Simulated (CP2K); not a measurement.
# InGaP2 (R3m) in CP2K: reference runs, part 2 of 2

CP2K 2026.2. The steps go on from the part before.

### Step 4. Single point, PBE, 23.14 Å³/atom (volume scaled by 0.98)

ingap2_eos.inp reads:

```
&GLOBAL
  PROJECT ingap2_eos
  RUN_TYPE ENERGY_FORCE
  PRINT_LEVEL LOW
&END GLOBAL
&FORCE_EVAL
  METHOD QS
  STRESS_TENSOR ANALYTICAL
  &DFT
    BASIS_SET_FILE_NAME BASIS_MOLOPT_UZH
    POTENTIAL_FILE_NAME POTENTIAL_UZH
    WFN_RESTART_FILE_NAME previous-RESTART.kp
    &MGRID
      CUTOFF 450
      REL_CUTOFF 60
      NGRIDS 4
    &END MGRID
    &QS
      METHOD GPW
      EPS_DEFAULT 1.0E-10
    &END QS
    &KPOINTS
      SCHEME MONKHORST-PACK 8 8 8
      GAMMA_CENTERED T
      SYMMETRY T
      SYMMETRY_BACKEND SPGLIB
    &END KPOINTS
    &SCF
      SCF_GUESS RESTART
      EPS_SCF 1.0E-6
      MAX_SCF 100
      ADDED_MOS 14
      CHOLESKY OFF
      EPS_EIGVAL 1.0E-7
      &DIAGONALIZATION ON
        ALGORITHM STANDARD
      &END DIAGONALIZATION
      &MIXING ON
        METHOD BROYDEN_MIXING
        ALPHA 0.4
        BETA 1.5
        NBUFFER 8
      &END MIXING
      &SMEAR ON
        METHOD FERMI_DIRAC
        ELECTRONIC_TEMPERATURE 580.23
      &END SMEAR
    &END SCF
    &XC
      &XC_FUNCTIONAL PBE
      &END XC_FUNCTIONAL
    &END XC
    &PRINT
      &KPOINTS ON
      &END KPOINTS
      &MULLIKEN ON
      &END MULLIKEN
      &MO ON
        ENERGIES T
        OCCUPATION_NUMBERS T
        &EACH
          QS_SCF 0
        &END EACH
        ADD_LAST NUMERIC
      &END MO
    &END PRINT
  &END DFT
  &SUBSYS
    &CELL
      ABC 4.0275296664 4.0275296664 6.9880375344
      ALPHA_BETA_GAMMA 89.9999999998 106.7486171255 120.0000000000
      PERIODIC XYZ
    &END CELL
    &COORD
      SCALED
      In  0.9995060000 0.4997530000 0.4992590000
      Ga  0.9995620000 0.9997810000 0.9993430000
      P   0.7400840000 0.3700420000 0.1101260000
      P   0.7608500000 0.8804250000 0.6412750000
    &END COORD
    &KIND In
      BASIS_SET TZVP-MOLOPT-PBE-GTH-q13
      POTENTIAL GTH-PBE-q13
    &END KIND
    &KIND Ga
      BASIS_SET TZVP-MOLOPT-PBE-GTH-q13
      POTENTIAL GTH-PBE-q13
    &END KIND
    &KIND P
      BASIS_SET TZVP-MOLOPT-PBE-GTH-q5
      POTENTIAL GTH-PBE-q5
    &END KIND
    &PRINT
      &ATOMIC_COORDINATES ON
      &END ATOMIC_COORDINATES
      &CELL ON
      &END CELL
      &SYMMETRY ON
      &END SYMMETRY
    &END PRINT
  &END SUBSYS
  &PRINT
    &FORCES ON
    &END FORCES
    &STRESS_TENSOR ON
    &END STRESS_TENSOR
  &END PRINT
&END FORCE_EVAL
```

Launch:

```bash
OMP_NUM_THREADS=1 mpirun -n 3 cp2k.psmp -i ingap2_eos.inp -o ingap2_eos.out
```

It converged, with:

- Free energy: -3922.2288 eV
- Pressure: 2.1 GPa
- Band gap on the k mesh: 0.63 eV, direct
- Mulliken charges: In +0.55; Ga +0.38; P -0.42, -0.50 e

Caveat: Mulliken charges move with the basis; spin-orbit coupling is left out, which moves the levels of the heavy elements; the basis of atomic orbitals isn't converged, which shifts pressures, moduli and gaps.

### Step 5. Single point, PBE, 24.09 Å³/atom (volume scaled by 1.02)

ingap2_eos.inp: that of step 4 with these lines changed.

```diff
@@ -69,4 +69,4 @@
     &CELL
-      ABC 4.0275296664 4.0275296664 6.9880375344
-      ALPHA_BETA_GAMMA 89.9999999998 106.7486171255 120.0000000000
+      ABC 4.0815969189 4.0815969189 7.0818478899
+      ALPHA_BETA_GAMMA 89.9999999995 106.7486171259 120.0000000004
       PERIODIC XYZ
```

Launch:

```bash
OMP_NUM_THREADS=1 mpirun -n 3 cp2k.psmp -i ingap2_eos.inp -o ingap2_eos.out
```

It converged, with:

| Property | Result |
| --- | --- |
| Free energy | -3922.2403 eV |
| Pressure | -0.7 GPa |
| Band gap on the k mesh | 0.42 eV, direct |
| Mulliken charges | In +0.54; Ga +0.37; P -0.42, -0.50 e |

Caveat: Mulliken charges move with the basis; spin-orbit coupling is left out, which moves the levels of the heavy elements; the basis of atomic orbitals isn't converged, which shifts pressures, moduli and gaps.

### Step 6. Single point, PBE, 22.67 Å³/atom (volume scaled by 0.96)

ingap2_eos.inp: that of step 5 with these lines changed.

```diff
@@ -69,4 +69,4 @@
     &CELL
-      ABC 4.0815969189 4.0815969189 7.0818478899
-      ALPHA_BETA_GAMMA 89.9999999995 106.7486171259 120.0000000004
+      ABC 3.9999429810 3.9999429810 6.9401727613
+      ALPHA_BETA_GAMMA 89.9999999998 106.7486171257 120.0000000003
       PERIODIC XYZ
```

Potentials or basis: POTENTIAL_UZH In GTH-PBE-q13, Ga GTH-PBE-q13, P GTH-PBE-q5; TZVP-MOLOPT-PBE-GTH basis.

Launch:

```bash
OMP_NUM_THREADS=1 mpirun -n 3 cp2k.psmp -i ingap2_eos.inp -o ingap2_eos.out
```

Hardware: 3 MPI ranks of Intel Xeon 6975P-C (Granite Rapids), shared host.

The run converged. Its results:

| Item | Value |
| --- | --- |
| Free energy | -3922.1952 eV |
| Pressure | 3.7 GPa |
| Band gap on the k mesh | 0.74 eV, direct |
| Mulliken charges | In +0.55; Ga +0.38; P -0.42, -0.51 e |

Caveat: Mulliken charges move with the basis; spin-orbit coupling is left out, which moves the levels of the heavy elements; the basis of atomic orbitals isn't converged, which shifts pressures, moduli and gaps.

### Step 7. Single point, PBE, 24.56 Å³/atom (volume scaled by 1.04)

ingap2_eos.inp: that of step 6 with these lines changed.

```diff
@@ -69,4 +69,4 @@
     &CELL
-      ABC 3.9999429810 3.9999429810 6.9401727613
-      ALPHA_BETA_GAMMA 89.9999999998 106.7486171257 120.0000000003
+      ABC 4.1081015377 4.1081015377 7.1278352037
+      ALPHA_BETA_GAMMA 89.9999999995 106.7486171261 120.0000000004
       PERIODIC XYZ
```

Launch:

```bash
OMP_NUM_THREADS=1 mpirun -n 3 cp2k.psmp -i ingap2_eos.inp -o ingap2_eos.out
```

It converged, with:

```yaml
Free_energy: -3922.2251 eV
Pressure: -1.8 GPa
Band_gap_on_the_k_mesh: 0.31 eV, direct
Mulliken_charges: In +0.54; Ga +0.37; P -0.41, -0.49 e
```

Caveat: Mulliken charges move with the basis; spin-orbit coupling is left out, which moves the levels of the heavy elements; the basis of atomic orbitals isn't converged, which shifts pressures, moduli and gaps.

### Step 8. Single point, PBE, 22.20 Å³/atom (volume scaled by 0.94)

ingap2_eos.inp: that of step 7 with these lines changed.

```diff
@@ -69,4 +69,4 @@
     &CELL
-      ABC 4.1081015377 4.1081015377 7.1278352037
-      ALPHA_BETA_GAMMA 89.9999999995 106.7486171261 120.0000000004
+      ABC 3.9719704366 3.9719704366 6.8916384968
+      ALPHA_BETA_GAMMA 90.0000000001 106.7486171257 119.9999999998
       PERIODIC XYZ
```

Launch:

```bash
OMP_NUM_THREADS=1 mpirun -n 3 cp2k.psmp -i ingap2_eos.inp -o ingap2_eos.out
```

Results (log left out):

* Free energy: -3922.1415 eV
* Pressure: 5.5 GPa
* Band gap on the k mesh: 0.86 eV, direct
* Mulliken charges: In +0.55; Ga +0.38; P -0.43, -0.51 e

Caveat: Mulliken charges move with the basis; spin-orbit coupling is left out, which moves the levels of the heavy elements; the basis of atomic orbitals isn't converged, which shifts pressures, moduli and gaps.

### Step 9. Single point, PBE, 25.03 Å³/atom (volume scaled by 1.06)

ingap2_eos.inp: that of step 8 with these lines changed.

```diff
@@ -69,4 +69,4 @@
     &CELL
-      ABC 3.9719704366 3.9719704366 6.8916384968
-      ALPHA_BETA_GAMMA 90.0000000001 106.7486171257 119.9999999998
+      ABC 4.1342684950 4.1342684951 7.1732366520
+      ALPHA_BETA_GAMMA 89.9999999998 106.7486171256 119.9999999996
       PERIODIC XYZ
```

Potentials or basis: POTENTIAL_UZH In GTH-PBE-q13, Ga GTH-PBE-q13, P GTH-PBE-q5; TZVP-MOLOPT-PBE-GTH basis.

Launch:

```bash
OMP_NUM_THREADS=1 mpirun -n 3 cp2k.psmp -i ingap2_eos.inp -o ingap2_eos.out
```

Results (log left out):

| Item | Value |
| --- | --- |
| Free energy | -3922.1972 eV |
| Pressure | -2.9 GPa |
| Band gap on the k mesh | 0.21 eV, direct |
| Mulliken charges | In +0.53; Ga +0.36; P -0.41, -0.49 e |

Caveat: Mulliken charges move with the basis; spin-orbit coupling is left out, which moves the levels of the heavy elements; the basis of atomic orbitals isn't converged, which shifts pressures, moduli and gaps.

### Step 10. Equation of state, PBE

This step only gathers the single runs of the series.

What came out:

* Equilibrium volume: 23.79 Å³/atom
* Bulk modulus at fixed shape and positions: 66 GPa
* Pressure derivative of the bulk modulus: 6.3 (rough: it moves with the points fitted)

Energy against volume, from the lowest point:
```
volume (Å³/atom)  energy (meV/atom)
          22.198              25.75
          22.671              12.30
          23.143               3.90
          23.615               0.00
          24.088               1.03
          24.560               4.82
          25.032              11.81
```

Caveat: the cell was scaled at fixed shape and fractional positions, which overstates the stiffness of a crystal with free parameters, most of all of layers and chains; the basis of atomic orbitals isn't converged, which shifts pressures, moduli and gaps.

### Step 11. Single point, PBE (atoms moved at random, drawn with an rms of 0.05 Å)

ingap2_scf.inp reads:

```
&GLOBAL
  PROJECT ingap2_scf
  RUN_TYPE ENERGY_FORCE
  PRINT_LEVEL LOW
&END GLOBAL
&FORCE_EVAL
  METHOD QS
  STRESS_TENSOR ANALYTICAL
  &DFT
    BASIS_SET_FILE_NAME BASIS_MOLOPT_UZH
    POTENTIAL_FILE_NAME POTENTIAL_UZH
    &MGRID
      CUTOFF 450
      REL_CUTOFF 60
      NGRIDS 5
    &END MGRID
    &QS
      METHOD GPW
      EPS_DEFAULT 1.0E-10
    &END QS
    &KPOINTS
      SCHEME MONKHORST-PACK 8 8 4
      GAMMA_CENTERED T
      SYMMETRY T
      SYMMETRY_BACKEND SPGLIB
    &END KPOINTS
    &SCF
      SCF_GUESS ATOMIC
      EPS_SCF 1.0E-6
      MAX_SCF 100
      ADDED_MOS 14
      CHOLESKY OFF
      EPS_EIGVAL 1.0E-7
      &DIAGONALIZATION ON
        ALGORITHM STANDARD
      &END DIAGONALIZATION
      &MIXING ON
        METHOD BROYDEN_MIXING
        ALPHA 0.4
        BETA 1.5
        NBUFFER 8
      &END MIXING
      &SMEAR ON
        METHOD FERMI_DIRAC
        ELECTRONIC_TEMPERATURE 580.23
      &END SMEAR
    &END SCF
    &XC
      &XC_FUNCTIONAL PBE
      &END XC_FUNCTIONAL
    &END XC
    &PRINT
      &KPOINTS ON
      &END KPOINTS
      &MULLIKEN ON
      &END MULLIKEN
      &MO ON
        ENERGIES T
        OCCUPATION_NUMBERS T
        &EACH
          QS_SCF 0
        &END EACH
        ADD_LAST NUMERIC
      &END MO
      &LOWDIN ON
      &END LOWDIN
      &HIRSHFELD ON
        SHAPE_FUNCTION DENSITY
      &END HIRSHFELD
    &END PRINT
  &END DFT
  &SUBSYS
    &CELL
      ABC 4.0547435302 4.0547435302 7.0352554365
      ALPHA_BETA_GAMMA 89.9999999998 106.7486171257 119.9999999999
      PERIODIC XYZ
    &END CELL
    &COORD
      SCALED
      In  0.0008940000 0.4947380000 0.4972720000
      Ga  0.9824690000 0.9695530000 0.9943630000
      P   0.7356410000 0.3675970000 0.1225100000
      P   0.7641170000 0.8755500000 0.6434590000
    &END COORD
    &KIND In
      BASIS_SET TZVP-MOLOPT-PBE-GTH-q13
      POTENTIAL GTH-PBE-q13
    &END KIND
    &KIND Ga
      BASIS_SET TZVP-MOLOPT-PBE-GTH-q13
      POTENTIAL GTH-PBE-q13
    &END KIND
    &KIND P
      BASIS_SET TZVP-MOLOPT-PBE-GTH-q5
      POTENTIAL GTH-PBE-q5
    &END KIND
    &PRINT
      &ATOMIC_COORDINATES ON
      &END ATOMIC_COORDINATES
      &CELL ON
      &END CELL
    &END PRINT
  &END SUBSYS
  &PRINT
    &FORCES ON
    &END FORCES
    &STRESS_TENSOR ON
    &END STRESS_TENSOR
  &END PRINT
&END FORCE_EVAL
```

Potentials or basis: POTENTIAL_UZH In GTH-PBE-q13, Ga GTH-PBE-q13, P GTH-PBE-q5; TZVP-MOLOPT-PBE-GTH basis.

Launch:

```bash
OMP_NUM_THREADS=1 mpirun -n 3 cp2k.psmp -i ingap2_scf.inp -o ingap2_scf.out
```

ingap2_scf.out:

```text

 CP2K| version string:                                       CP2K version 2026.2
 CP2K| Input file name                                            ingap2_scf.inp

 GLOBAL| Force Environment number                                              1
 GLOBAL| Basis set file name                                    BASIS_MOLOPT_UZH
 GLOBAL| Potential file name                                       POTENTIAL_UZH
 GLOBAL| MM Potential file name                                     MM_POTENTIAL
 GLOBAL| Coordinate file name                                      __STD_INPUT__
 GLOBAL| Method name                                                        CP2K
 GLOBAL| Project name                                                 ingap2_scf
 GLOBAL| Run type                                                   ENERGY_FORCE
 GLOBAL| FFT library                                                       FFTW3
 GLOBAL| Diagonalization library                                       ScaLAPACK
 GLOBAL| Cholesky decomposition library                                ScaLAPACK
 GLOBAL| DGEMM library                                                      BLAS
 GLOBAL| Direct generalized diagonalization requested                          F
 GLOBAL| Matrix multiplication library                                 ScaLAPACK
 GLOBAL| Global print level                                                  LOW
 GLOBAL| Total number of message passing processes                             3
 GLOBAL| Number of threads for this process                                    1
 GLOBAL| CPU model name                                 Intel(R) Xeon(R) 6975P-C

 CELL| Volume [angstrom^3]:                                            94.461604
 CELL| Vector a [angstrom]:       4.055     0.000     0.000   |a| =     4.054744
 CELL| Vector b [angstrom]:      -2.027     3.512     0.000   |b| =     4.054744
 CELL| Vector c [angstrom]:      -2.027    -1.171     6.634   |c| =     7.035255
 CELL| Angle (b,c), alpha [degree]:                                    90.000000
 CELL| Angle (a,c), beta  [degree]:                                   106.748617
 CELL| Angle (a,b), gamma [degree]:                                   120.000000
 CELL| Numerically orthorhombic:                                              NO
 CELL| Periodicity                                                           XYZ

 CELL_REF| Volume [angstrom^3]:                                        94.461604
 CELL_REF| Vector a [angstrom     4.055     0.000     0.000   |a| =     4.054744
 CELL_REF| Vector b [angstrom    -2.027     3.512     0.000   |b| =     4.054744
 CELL_REF| Vector c [angstrom    -2.027    -1.171     6.634   |c| =     7.035255
[... 706 lines left out ...]
 MO|     32               0.620894              16.895374               0.000000
 MO| Sum:                                                              36.000000
 MO| E(Fermi):            0.175959 a.u.          4.788077 eV

 [... the levels of further k-points ...]

 !-----------------------------------------------------------------------------!
                     Mulliken Population Analysis

 #  Atom  Element  Kind  Atomic population                           Net charge
       1     In       1         12.452115                              0.547885
       2     Ga       2         12.622286                              0.377714
       3     P        3          5.418195                             -0.418195
       4     P        3          5.507404                             -0.507404
 # Total charge                             36.000000                  0.000000

 !-----------------------------------------------------------------------------!

 !-----------------------------------------------------------------------------!
                           Hirshfeld Charges

  #Atom  Element  Kind  Ref Charge     Population                    Net charge
      1       In     1      13.000         12.783                         0.217
      2       Ga     2      13.000         12.816                         0.184
      3       P      3       5.000          5.179                        -0.179
      4       P      3       5.000          5.222                        -0.222

  Total Charge                                                            0.000
 !-----------------------------------------------------------------------------!

 LOWDIN POPULATION ANALYSIS

 #  Atom  Element  Kind  Atomic population                           Net charge
       1     In       1         13.566229                             -0.566229
       2     Ga       2         13.723745                             -0.723745
       3     P        3          4.312334                              0.687666
       4     P        3          4.397693                              0.602307
 # Total charge                             36.000000                  0.000000

 ENERGY| Total FORCE_EVAL ( QS ) energy [hartree]           -144.137165842492550

 FORCES| Atomic forces [hartree/bohr]
 FORCES|   Atom     x               y               z               |f|
 FORCES|      1 -1.41635959E-04 -3.78289617E-04  1.05202572E-02   1.05280091E-02
 FORCES|      2 -6.15735081E-03  1.40400778E-02  1.50749710E-02   2.15009652E-02
 FORCES|      3  4.13463638E-03 -9.05854948E-03 -1.97862412E-02   2.21505728E-02
 FORCES|      4 -4.15482852E-04  4.47616911E-05 -4.32405496E-03   4.34420084E-03
 FORCES| Sum    -2.57983325E-03  4.64800038E-03  1.48493212E-03
 FORCES| Total atomic force                                       5.51946288E-03

 STRESS| Analytical stress tensor [bar]
 STRESS|                        x                   y                   z
 STRESS|      x       -1.96407009203E+03   7.00267939036E+02   9.70861889025E+02
 STRESS|      y        7.00267939036E+02   2.16277947729E+03  -3.19641712819E+03
 STRESS|      z        9.70861889025E+02  -3.19641712819E+03   3.10100297652E+04
 STRESS| 1/3 Trace                                             1.04029130502E+04
 STRESS| Determinant                                          -1.33250284589E+11

 STRESS| Eigenvectors and eigenvalues of the analytical stress tensor [bar]
 STRESS|                        1                   2                   3
 STRESS| Eigenvalues  -2.14986763984E+03   1.97493433403E+03   3.13836724563E+04
 STRESS|      x           0.979808476324      0.198152551313      0.026663010564
 STRESS|      y          -0.194235992953      0.974983793473     -0.108069336569
 STRESS|      z          -0.047410217945      0.100708335669      0.993785742684
```

The run converged, but a check on its numbers failed (symmetry, net force, bounds or a known fault of this set-up), so they aren't taken as properties of the crystal.

Caveat: spin-orbit coupling is left out, which moves the levels of the heavy elements; the basis of atomic orbitals isn't converged, which shifts pressures, moduli and gaps.
